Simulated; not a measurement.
**Al2O3 with Si replacing Al: do the settings matter for the field gradients?**

This input was run with an electronic-structure code:

```yaml
crystal:
  lattice:
    - [-4.7605, -2.7484759565, 4.3318666667]
    - [4.7605, -2.7484759565, 4.3318666667]
    - [0.0, 5.4969519129, 4.3318666667]
  atoms:
    - { symbol: Si, position: [0.35216, 0.35216, 0.35216] }
    - { symbol: Al, position: [0.85216, 0.85216, 0.35216] }
    - { symbol: Al, position: [0.85216, 0.35216, 0.85216] }
    - { symbol: Al, position: [0.35216, 0.85216, 0.85216] }
    - { symbol: Al, position: [0.14784, 0.14784, 0.14784] }
    - { symbol: Al, position: [0.64784, 0.64784, 0.14784] }
    - { symbol: Al, position: [0.64784, 0.14784, 0.64784] }
    - { symbol: Al, position: [0.14784, 0.64784, 0.64784] }
    - { symbol: Al, position: [0.64784, 0.64784, 0.64784] }
    - { symbol: Al, position: [0.14784, 0.14784, 0.64784] }
    - { symbol: Al, position: [0.14784, 0.64784, 0.14784] }
    - { symbol: Al, position: [0.64784, 0.14784, 0.14784] }
    - { symbol: Al, position: [0.85216, 0.85216, 0.85216] }
    - { symbol: Al, position: [0.35216, 0.35216, 0.85216] }
    - { symbol: Al, position: [0.35216, 0.85216, 0.35216] }
    - { symbol: Al, position: [0.85216, 0.35216, 0.35216] }
    - { symbol: O, position: [0.59666, 0.40334, 0.75] }
    - { symbol: O, position: [0.09666, 0.90334, 0.75] }
    - { symbol: O, position: [0.09666, 0.40334, 0.25] }
    - { symbol: O, position: [0.59666, 0.90334, 0.25] }
    - { symbol: O, position: [0.75, 0.59666, 0.40334] }
    - { symbol: O, position: [0.25, 0.09666, 0.40334] }
    - { symbol: O, position: [0.25, 0.59666, 0.90334] }
    - { symbol: O, position: [0.75, 0.09666, 0.90334] }
    - { symbol: O, position: [0.40334, 0.75, 0.59666] }
    - { symbol: O, position: [0.90334, 0.25, 0.59666] }
    - { symbol: O, position: [0.90334, 0.75, 0.09666] }
    - { symbol: O, position: [0.40334, 0.25, 0.09666] }
    - { symbol: O, position: [0.40334, 0.59666, 0.25] }
    - { symbol: O, position: [0.90334, 0.09666, 0.25] }
    - { symbol: O, position: [0.90334, 0.59666, 0.75] }
    - { symbol: O, position: [0.40334, 0.09666, 0.75] }
    - { symbol: O, position: [0.25, 0.40334, 0.59666] }
    - { symbol: O, position: [0.75, 0.90334, 0.59666] }
    - { symbol: O, position: [0.75, 0.40334, 0.09666] }
    - { symbol: O, position: [0.25, 0.90334, 0.09666] }
    - { symbol: O, position: [0.59666, 0.25, 0.40334] }
    - { symbol: O, position: [0.09666, 0.75, 0.40334] }
    - { symbol: O, position: [0.09666, 0.25, 0.90334] }
    - { symbol: O, position: [0.59666, 0.75, 0.90334] }
total_charge: 1
kpoints:
  mp_grid: { grid: [3, 3, 3] }
scf:
  occupations: { method: fermi_dirac, width: 0.01 }
  max_iter: 75
hamiltonian:
  xc: pbe
  pseudopotentials: { kind: paw }
  hubbard: { sites: [{ species: Si, l: p, u_eff: 20.0 }] }
output:
  forces: true
  stress: true
  populations: true
  efg:
    quadrupole_moments_barn: { Al: 0.1466, O: -0.02558 }
    contact_densities: true
```

It converged. Of its output the block on the nuclei alone is shown, without the SCF iterations, energies, forces and stress (one atom of each set, the first 14 sets):

```
--- PAW observables at the nuclei: V_zz in 10²¹ V/m², potentials from the cell's mean, atoms counted from 1 ---
  atom   1  Si V_zz =    +0.825058   η = 0.0000   by run symmetry: allowed
            electrostatic potential = -1354.993579 V   contact ρ = 12808.561654 e/Å³
  atom   2  Al V_zz =    +0.593055   η = 0.4720   by run symmetry: allowed   C_q = +2.1022 MHz
            electrostatic potential = -1231.958084 V   contact ρ = 10078.342299 e/Å³
  atom   5  Al V_zz =    +0.690421   η = 0.0000   by run symmetry: allowed   C_q = +2.4474 MHz
            electrostatic potential = -1231.576997 V   contact ρ = 10078.458428 e/Å³
  atom   6  Al V_zz =    +0.621694   η = 0.8361   by run symmetry: allowed   C_q = +2.2038 MHz
            electrostatic potential = -1231.784829 V   contact ρ = 10078.369047 e/Å³
  atom   9  Al V_zz =    +0.541467   η = 0.0000   by run symmetry: allowed   C_q = +1.9194 MHz
            electrostatic potential = -1232.015134 V   contact ρ = 10078.369357 e/Å³
  atom  10  Al V_zz =    +0.641792   η = 0.4437   by run symmetry: allowed   C_q = +2.2750 MHz
            electrostatic potential = -1231.675476 V   contact ρ = 10078.436739 e/Å³
  atom  13  Al V_zz =    +0.578778   η = 0.0000   by run symmetry: allowed   C_q = +2.0516 MHz
            electrostatic potential = -1232.108419 V   contact ρ = 10078.338905 e/Å³
  atom  14  Al V_zz =    +1.036548   η = 0.4740   by run symmetry: allowed   C_q = +3.6743 MHz
            electrostatic potential = -1231.604171 V   contact ρ = 10078.395836 e/Å³
  atom  17  O  V_zz =    -3.546164   η = 0.5784   by run symmetry: allowed   C_q = +2.1934 MHz
            electrostatic potential = -625.742798 V   contact ρ = 2154.334036 e/Å³
  atom  18  O  V_zz =    -3.791892   η = 0.5333   by run symmetry: allowed   C_q = +2.3454 MHz
            electrostatic potential = -625.921310 V   contact ρ = 2154.318471 e/Å³
  atom  19  O  V_zz =    -4.236655   η = 0.5037   by run symmetry: allowed   C_q = +2.6205 MHz
            electrostatic potential = -625.185227 V   contact ρ = 2155.217183 e/Å³
  atom  20  O  V_zz =    -4.270824   η = 0.5224   by run symmetry: allowed   C_q = +2.6416 MHz
            electrostatic potential = -625.693673 V   contact ρ = 2154.304250 e/Å³
  atom  29  O  V_zz =    -5.234770   η = 0.9870   by run symmetry: allowed   C_q = +3.2378 MHz
            electrostatic potential = -625.065148 V   contact ρ = 2155.563597 e/Å³
  atom  30  O  V_zz =    -4.164242   η = 0.4511   by run symmetry: allowed   C_q = +2.5757 MHz
            electrostatic potential = -625.683304 V   contact ρ = 2154.293840 e/Å³
```

Question: Can these gradients be trusted, and how do they compare with a run on standard settings?

Answer: No. Against the standard input the change is `hamiltonian.hubbard`: not typed → {sites: [{species: Si, l: p, u_eff: 20.0}]}; `scf.max_iter`: not typed → 75. A site carries the number of its first atom; V_zz in 10²¹ V/m².

```csv
site,V_zz standard,η standard,V_zz here,η here
Si,0.58,0.00,0.83,0.00
Al5,0.76,0.00,0.69,0.00
Al6,0.65,0.81,0.62,0.84
Al10,0.63,0.65,0.64,0.44
Al14,1.11,0.47,1.04,0.47
O17,-3.62,0.57,-3.55,0.58
O19,5.14,0.99,-4.24,0.50
O20,-4.27,0.55,-4.27,0.52
O29,7.47,0.67,-5.23,0.99
O30,-4.18,0.44,-4.16,0.45
O31,-3.97,0.44,-3.94,0.46
O32,-3.37,0.52,-3.38,0.54
```

The largest change of V_zz along a kept axis is on Si, from 0.58 to 0.83. The whole tensor moves most on O19, by 2.73 along its most changed direction. In per cent, |V_zz| changes by +41 on Si, -9 to +1 on Al, -2 to 0 on O (all sites that start above 0.5, bar those whose gradient vanishes or changes sign or whose main axis turns by over 40°). Where |V_zz| stays above 0.1 and the axes keep their order, η moves most on Al10, from 0.65 to 0.44. On O29, O19 the largest principal value lies along another axis in the second run, so the two V_zz can't be compared directly. The table leaves out 4 of the 16 sites, with |V_zz| up to 3.80; their tensors move by 0.03 at most along any direction. The statements above cover all sites. SCF iterations: 7 and 10. The changed input holds an enormous U, so its numbers aren't properties of the crystal.

On the reference run: The defect repeats with the cell of 40 atoms, so it feels its images: sites between two images don't show the values beside a lone defect, and zeros or small values of η there can come from the images' arrangement. Al and O carry a gradient in the pure host already, so the values there aren't the defect's effect alone. A uniform background compensates the cell's charge. The cell keeps the host's lattice, where the PBE pressure is 8 GPa (in a charged cell this depends on the convention for the mean potential). The neighbours have not yet relaxed around the defect (largest force 2.6 eV/Å), so a real crystal will differ.

Time and hardware: of two timed runs behind this (inputs of 40 atoms), the shorter took 25 s of wall time and the longer 29 s, on one thread of Intel Xeon 6975P-C (Granite Rapids). Launch command: `dft run input.yaml --threads 1 --pin off --max-ram 3072MiB --backend cpu --events-out ev --progress --plain --runs-dir out`. The machines were shared, and the program was a development build.
